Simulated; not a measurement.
CuO: band structure with PBE

CuO:

```
Cu O
1.0
     0.00000   -2.11656   -2.11656
    -2.11656    0.00000   -2.11656
     2.11656    2.11656   -4.23312
Cu O
2 2
Direct
  0.50389 0.47699 0.48801
  0.00389 0.97699 0.98801
  0.74611 0.77301 0.76199
  0.24611 0.27301 0.26199
```

The cell comes from a database or a generator and needn't be the stable form of this composition.

- Program: an electronic-structure code
- Task: band structure
- Functional: PBE
- Potentials or basis: PseudoDojo standard (PBE files)
- Cutoff: 1252 eV
- Density cutoff: 5007 eV
- k mesh: 10 × 10 × 6
- Occupations: fermi-dirac, width 0.05 eV
- Spin: no spin polarisation
- Path: [["G", "L", "B1"], ["B", "Z", "G", "X"], ["Q", "F", "P1", "Z"], ["L", "P"]]
- Points for each segment of the path: 14

```
Pressure               : 5.4 GPa
Largest force          : 1.192 eV/Å
Band gap on the k mesh : none (metal or under the smearing width)
```

Forces on the atoms (eV/Å):
```
Cu  -0.217  0.310 -1.130
Cu  -0.217  0.310 -1.130
O    0.217 -0.310  1.130
O    0.217 -0.310  1.130
```

Stress tensor (GPa, compression positive):
```
 2.54  0.22 -0.66
 0.22  3.28  1.01
-0.66  1.01 10.47
```

Levels at the corners of the path, in eV from the Fermi level:
```
point  band 21  band 22  band 23  band 24  band 25  band 26  band 27  band 28  band 29  band 30
    Γ    -1.62    -1.56    -1.40    -1.18     0.53     0.69     1.33     5.82     9.36    13.79
    L    -1.46    -1.46    -0.60    -0.60    -0.29    -0.29     7.08     7.08     9.42     9.42
   B1    -1.68    -1.51    -0.99    -0.95    -0.20    -0.10     7.80     7.90     9.11     9.11
    B    -1.52    -1.47    -1.04    -0.97    -0.09    -0.08     7.83     7.84     9.15     9.15
    Z    -1.85    -1.85    -0.17    -0.17    -0.06    -0.06     4.10     4.10    11.97    11.97
    Γ    -1.62    -1.56    -1.40    -1.18     0.53     0.69     1.33     5.82     9.36    13.79
    X    -1.72    -1.50    -1.11    -0.87    -0.17    -0.09     7.83     8.07     8.87     9.39
    Q    -1.59    -1.45    -1.16    -0.95    -0.13    -0.06     7.74     8.26     8.79     9.44
    F    -1.64    -1.61    -1.46    -1.43     0.46     0.60     5.48     5.86     9.37    10.55
   P1    -1.58    -1.45    -1.45    -1.28     0.22     0.45     5.73     6.35     9.21    10.49
    Z    -1.85    -1.85    -0.17    -0.17    -0.06    -0.06     4.10     4.10    11.97    11.97
    L    -1.46    -1.46    -0.60    -0.60    -0.29    -0.29     7.08     7.08     9.42     9.42
    P    -1.56    -1.43    -1.38    -1.30     0.37     0.63     5.74     6.26     9.21    10.46
```

Run time: 90 s on 2 threads of Arm Neoverse V1, with other jobs on the host, peak memory 1.1 GiB.

Caveat: the run has no spin polarisation; semilocal functionals often make such compounds metallic where correlation or magnetic order opens a gap, which also shifts bond lengths; forces of over 1 eV/Å show positions far from the minimum, so gaps and moduli don't describe the material at rest. With open d or f shells a metallic result of PBE can be an artefact of self-interaction; +U or a hybrid may open a gap.
